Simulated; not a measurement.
# Ge: pressure against volume, part 2 of 2

How stiff is Ge, and at what volume does the pressure vanish? The cell is scaled evenly, atoms carried along, and solved with LAPW, PAW and all-electron datasets made for the crystal.

DFT r²SCAN; a Materials Project cell. «Crystal datasets» are all-electron PAW datasets made for this crystal. The steps go on from the part before.

### Step 9. Volume × 1.06, LAPW

input.yaml reads:

```yaml
crystal:
  lattice:
    - [0.0, 2.8930770614, 2.8930770614]
    - [2.8930770614, 0.0, 2.8930770614]
    - [2.8930770614, 2.8930770614, 0.0]
  atoms:
    - { symbol: Ge, position: [0.0, 0.0, 0.0] }
    - { symbol: Ge, position: [0.25, 0.25, 0.25] }
kpoints:
  mp_grid: { grid: [11, 11, 11] }
scf:
  occupations: { method: fermi_dirac, width: 0.05 }
hamiltonian:
  xc: r2scan
  pseudopotentials: { kind: all_electron, lapw: { basis_error: 0.001 } }
output:
  forces: true
  stress: true
  eigenvalues: true
```

The program printed (excerpt; [...] marks lines left out):

```text
LAPW: plane waves up to 8.857 Å⁻¹, error target 1.0e-3 eV per atom; small_component_spin mean_spin; Ge in spheres of 1.253 Å, 22 of its electrons in bands, Dirac shells []
[...]
Pseudopotentials: kind: all_electron
Pseudopotential: Ge, LAPW, valence charge 22, Koelling and Harmon's equation, gaussian nucleus
Functional definition: r2SCAN
[...]
Crystal: 2 atoms, lattice volume = 48.430 Å³
Basis set: ecut = 298.88081932373206 eV, 537 PW (Γ), exchange–correlation at level 3
Bands: 27, of which v1, the nominal top of the filled ones, is band 22 counted from 1 (21 counted from 0)
Symmetry: 48 space group operations
Space group: Fd-3m (ITA 227), of the structure as read, at distance tolerance 3.6e-5 Å
k-points: 56 of 1331
[...]
SCF iter   1: F=—  HF=-114252.318012 eV  |F-HF|=—  |Δ(HF+E_count)|=         —  Δρ=2.67e-2  dr2=4.00e-1  dr2_τ=1.34e-2  ethr=9.06e-4  ⟨swp⟩=2.2  Hψ=9274  notcnv=0
[...]
the basis was enlarged: its passes take 416.3 KiB over the memory plan, 1 of 1 planned eigensolver slots
[...]
SCF iter   6: F=-114252.359905 eV  HF=-114252.359905 eV  |F-HF|=6.17e-8  |Δ(HF+E_count)|=   2.06e-6  Δρ=5.92e-6  dr2=1.14e-8  dr2_τ=1.19e-8  ethr=1.60e-9  ⟨swp⟩=3.0  Hψ=4430  notcnv=0
[...]
SCF converged after 6 iterations
Free energy (F): -114252.359905 eV
[...]
E sigma→0 (E₀):  -114252.359760 eV
Entropy (-TS):   -0.000290 eV (-0.145 meV/atom)
Fermi energy:    8.870174 eV
[...]
--- Forces (eV/Å), atoms counted from 1 ---
  atom   1  Ge    -0.00000000    -0.00000000     0.00000000
  atom   2  Ge     0.00000000     0.00000000    -0.00000000
[...]
--- Stress (GPa, compression-positive) ---
       -3.537767       0.000000       0.000000
        0.000000      -3.537767      -0.000000
        0.000000      -0.000000      -3.537767
  P = ⅓ Tr σ = -3.5378 GPa (-35.378 kbar)
--- Band table (eV; the first three rows and the last of 56) ---
[...]
```

Wall time 19 s (1 thread, shared host).

Read from it: pressure -3.54 GPa; no gap.

### Step 10. Volume × 1.06, PAW

input.yaml: that of step 9 with these lines changed.

```diff
@@ -14,3 +14,3 @@
   xc: r2scan
-  pseudopotentials: { kind: all_electron, lapw: { basis_error: 0.001 } }
+  pseudopotentials: { kind: paw }
 output:
@@ -19 +19,2 @@
   eigenvalues: true
+  efg: { contact_densities: true }
```

The program printed (excerpt; [...] marks lines left out):

```text
[...]
[... 3 set-up lines as earlier in the session ...]
[...]
Crystal: 2 atoms, lattice volume = 48.430 Å³
Basis set: ecut = 500 eV, 1243 PW (Γ), exchange–correlation on 120×120×120 points (64 copies of the dense FFT grid, shifted against one another)
Bands: 18, of which v1, the nominal top of the filled ones, is band 14 counted from 1 (13 counted from 0)
[... 2 set-up lines as earlier in the session ...]
k-points: 56 of 1331
[...]
SCF iter   1: F=—  HF=-8605.775099 eV  |F-HF|=—  |Δ(HF+E_count)|=         —  Δρ=5.95e-3  dr2=5.32e-3  dr2_τ=3.45e-3  ethr=1.77e-3  ⟨swp⟩=6.0  Hψ=4798  notcnv=0
[...]
  atom   1  Ge     0.00000000     0.00000000     0.00000000
  atom   2  Ge    -0.00000000     0.00000000     0.00000000
[...]
--- Stress (GPa, compression-positive) ---
       -3.564352      -0.000000       0.000000
       -0.000000      -3.564352      -0.000000
       -0.000000       0.000000      -3.564352
  P = ⅓ Tr σ = -3.5644 GPa (-35.644 kbar)
--- PAW observables at the nuclei: V_zz in 10²¹ V/m², potentials from the cell's mean, atoms counted from 1 ---
  atom   1  Ge V_zz =    +0.000000   η = 0.0000   by run symmetry: forbidden
            electrostatic potential = -4321.105196 V   contact ρ = 210068.782845 e/Å³
  atom   2  Ge V_zz =    +0.000000   η = 0.0000   by run symmetry: forbidden
            electrostatic potential = -4321.105196 V   contact ρ = 210068.782845 e/Å³
--- Band table (eV; the first three rows and the last of 56) ---
  k-point 0: bands = ["-17.8216", "-17.8216", "-17.8216", "-17.7873", "-17.7873", "-17.6021", "-17.6021", "-17.6021", "-17.5891", "-17.5891", "-5.2771", "7.3129", "7.5118", "7.5118", "7.5118", "10.2066", "10.2066", "10.2066"]
[...]
```

Wall time 8.1 s (1 thread, shared host).

In short: pressure -3.56 GPa; no gap.

### Step 11. Volume × 1.06, crystal datasets

input.yaml: that of step 10 with these lines changed.

```diff
@@ -14,3 +14,3 @@
   xc: r2scan
-  pseudopotentials: { kind: paw }
+  pseudopotentials: { kind: all_electron, datasets: crystal }
 output:
```

The program printed (excerpt; [...] marks lines left out):

```text
[...]
band count auto-derived: 19 (N_el = 28.0; filled up to band 14; 18 by the electrons, moments and atoms)
[...]
[... 1 set-up line as earlier in the session ...]
Pseudopotential: Ge, paw, valence charge 14, recommended cutoff 280 eV (normal), Koelling and Harmon's equation, gaussian nucleus
[... 1 set-up line as earlier in the session ...]
[...]
Crystal: 2 atoms, lattice volume = 48.430 Å³
Basis set: ecut = 280 eV, 531 PW (Γ), exchange–correlation on 90×90×90 points (27 copies of the dense FFT grid, shifted against one another)
Bands: 19, of which v1, the nominal top of the filled ones, is band 14 counted from 1 (13 counted from 0)
[... 2 set-up lines as earlier in the session ...]
k-points: 56 of 1331
[...]
  atom   1  Ge     0.00000000     0.00000000    -0.00000000
  atom   2  Ge    -0.00000000     0.00000000    -0.00000000
[...]
--- Stress (GPa, compression-positive) ---
       -3.537476      -0.000000       0.000000
       -0.000000      -3.537476       0.000000
        0.000000       0.000000      -3.537476
  P = ⅓ Tr σ = -3.5375 GPa (-35.375 kbar)
--- PAW observables at the nuclei: V_zz in 10²¹ V/m², potentials from the cell's mean, atoms counted from 1 ---
  atom   1  Ge V_zz =    -0.000000   η = 0.0000   by run symmetry: forbidden
            electrostatic potential = -4320.998071 V   contact ρ = 210002.890326 e/Å³
  atom   2  Ge V_zz =    +0.000000   η = 0.0000   by run symmetry: forbidden
            electrostatic potential = -4320.998071 V   contact ρ = 210002.890326 e/Å³
--- Band table (eV; the first three rows and the last of 56) ---
  k-point 0: bands = ["-16.5456", "-16.5456", "-16.5456", "-16.5122", "-16.5122", "-16.3270", "-16.3270", "-16.3270", "-16.3148", "-16.3148", "-3.9630", "8.6330", "8.8242", "8.8242", "8.8242", "11.5158", "11.5158"]
[...]
```

Wall time 15 s (1 thread, shared host).

This run gives: pressure -3.54 GPa; no gap.

### Step 12. All volumes together

The rows at scale 1 come from earlier runs of the unscaled cell with the same settings.

| method | volume (Å³/atom) | F above the lowest (meV/atom) | pressure (GPa) | gap on the k mesh (eV) |
| --- | --- | --- | --- | --- |
| LAPW | 21.485 | 20.8 | 5.15 | 0.66 |
| LAPW | 22.387 | 2.3 | 1.58 | 0.52 |
| LAPW | 22.844 | 0.0 | 0.06 | 0.36 |
| LAPW | 23.301 | 1.8 | -1.29 | 0.17 |
| LAPW | 24.215 | 15.8 | -3.54 | none |
| PAW | 21.485 | 20.2 | 5.06 | 0.67 |
| PAW | 22.387 | 2.1 | 1.51 | 0.52 |
| PAW | 22.844 | 0.0 | 0.00 | 0.36 |
| PAW | 23.301 | 1.9 | -1.33 | 0.16 |
| PAW | 24.215 | 16.1 | -3.56 | none |
| crystal datasets | 21.485 | – | 5.15 | 0.66 |
| crystal datasets | 22.844 | – | 0.06 | 0.36 |
| crystal datasets | 24.215 | – | -3.54 | none |

### Step 13. What came out

What follows sums up all 2 parts.

```
                      quantity           value
     equilibrium volume (LAPW)  22.864 Å³/atom
           bulk modulus (LAPW)          71 GPa
its pressure derivative (LAPW)             4.9
      equilibrium volume (PAW)  22.846 Å³/atom
            bulk modulus (PAW)          71 GPa
 its pressure derivative (PAW)             4.9
```

What this shows: By LAPW, the pressure vanishes at 22.86 Å³/atom (less than 0.1 % from the starting cell) and the bulk modulus there is 71 GPa (Birch-Murnaghan, third order). Against the measured bulk modulus of Ge, 75.8 GPa (quoted in “Sub-monolayer structures of Ag overlayers on Ge(111): experimental observations and first-principles study”, 2019, arxiv:1908.00180), the calculated 71 GPa is off by -6.3 %. The calculation is for a static lattice at 0 K; heat and zero-point motion mostly soften a crystal. PAW's volume lies -0.08 % and its modulus -0.4 % from LAPW's. No thermal or zero-point expansion is included.
